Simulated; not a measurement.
Mo: the effect of functional

Crystal: Mo.

```
Mo
1.0
    -1.59430    1.59430    1.59430
     1.59430   -1.59430    1.59430
     1.59430    1.59430   -1.59430
Mo
1
Direct
  0.00000 0.00000 0.00000
```

The cell isn't the ideal one: volume scaled by 1.02.

Alike in all runs:

* Program: an electronic-structure code
* Task: single point
* Potentials or basis: all-electron LAPW, scalar-relativistic
* Cutoff: 245 eV (chosen from the basis error)
* Basis error allowed: 0.001 eV/atom
* k mesh: 12 × 12 × 12
* Occupations: fermi-dirac, width 0.05 eV
* Spin: no spin polarisation

```tsv
functional	pressure (GPa)
LDA	-18.6
PBEsol	?
r2SCAN	-9.4
```

Q: What does the run with functional PBEsol give?

A: Pressure -14.2 GPa.

Time and hardware: 3 timed runs behind this needed 4.8 to 9.1 s of wall time each, on one thread of Arm Neoverse N1 or Arm Neoverse V2. The hosts were shared, and the program was a development build.
